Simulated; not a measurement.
# A plane-wave run on TiRu

input.yaml

```yaml
crystal:
  lattice:
    - [3.108211, 0.0, 0.0]
    - [0.0, 3.108211, 0.0]
    - [0.0, 0.0, 3.108211]
  atoms:
    - { symbol: Ru, position: [0.0, 0.0, 0.0] }
    - { symbol: Ti, position: [0.5, 0.5, 0.5] }
  symmetry: { tolerance: 0.0003 }
kpoints:
  mp_grid: { grid: [11, 11, 11], shift: [0, 0, 0] }
  band_path:
    path:
      - [0.0, 0.0, 0.0]
      - [0.0, 0.5, 0.0]
      - [0.5, 0.5, 0.0]
      - [0.0, 0.0, 0.0]
      - [0.5, 0.5, 0.5]
      - [0.0, 0.5, 0.0]
    npoints: 10
magnetization:
  spin_polarized: false
scf:
  occupations: { method: fermi_dirac }
  lower_state_search: "off"
  max_iter: 200
hamiltonian:
  pseudopotentials: { kind: paw }
  xc: pbesol
basis:
  ecutwfc: 420
  fft_grid_basis: typed
output:
  forces: true
  stress: true
  eigenvalues: true
  bader: true
  populations: true
  elf: true
  write_potential: true
  volumetric_format: npy
  dos:
    e_range: [-12, 8]
    de: 0.05
    projected: { site_lists: { Ru: [Ru], Ti: [Ti] } }
checkpoint:
  read: saved_state
```

The saved state is an earlier solution for the same cell, perhaps on another mesh. 

Excerpt of what it printed:

```
SCF iter   1: F=—  Δρ=3.56e-3  dr2=5.07e-3
SCF iter   2: F=—  Δρ=1.09e-3  dr2=3.73e-4
SCF iter   3: F=—  Δρ=3.78e-4  dr2=4.98e-5
SCF iter   4: F=—  Δρ=4.25e-5  dr2=1.53e-7
SCF iter   5: F=-8291.8453 eV  Δρ=8.41e-6  dr2=1.56e-8
SCF iter   6: F=-8291.8453 eV  Δρ=1.15e-6  dr2=3.87e-10
Free energy (F): -8291.8453 eV
Harris-Foulkes:  -8291.8453 eV  (|F-HF|=3.04e-10)
Internal energy: -8291.8247 eV  (E = F + TS)
E sigma→0 (E₀):  -8291.8350 eV
Entropy (-TS):   -0.0206 eV (-10.302 meV/atom)
Fermi energy:    18.2553 eV
--- Per-component energies (eV) ---
  E_band       = -235.7891
  E_kinetic    = 785.8299
  E_local      = -2139.5013  (includes V_loc(G=0)·N_el)
  E_nonlocal   = 352.4313
  E_hartree    = 758.9889
  E_xc         = -286.5038
  E_vxc        = -360.6117  (∫ρ·V_xc dr)
  E_paw        = -4421.2331  (= ΣΔE_a)
  E_vpaw       = -391.9147  (= ΣTr[D̂ρ^β])
  E_aug_tail   =  0.0000  (compensation charges beyond the density's cutoff)
  E_ewald      = -3342.2292
  E_core_change = 0.3927  (= ΣΔE_core)
  E_smearing   = -0.0206  (= −TS)
--- Forces (eV/Å), atoms counted from 1 ---
  atom   1  Ru     0.0000     0.0000     0.0000
  atom   2  Ti     0.0000     0.0000     0.0000
--- Stress (GPa, compression-positive) ---
      -12.4169       0.0000       0.0000
        0.0000     -12.4169       0.0000
        0.0000       0.0000     -12.4169
  P = ⅓ Tr σ = -12.4169 GPa (-124.169 kbar)
--- Löwdin populations: 2 sites ---
  site symbol       q [e]
     0     Ru     16.1900
     1     Ti     11.5890
  spilling = 0.0079 (of n_electrons = 28.0000)
```

Origin: a database entry at a rescaled volume. Caveats: atoms or cell far from equilibrium.

Cost: the run behind this (2 atoms in its input) took 7.6 s (wall time) on one thread (processor not recorded). The program was a development build.
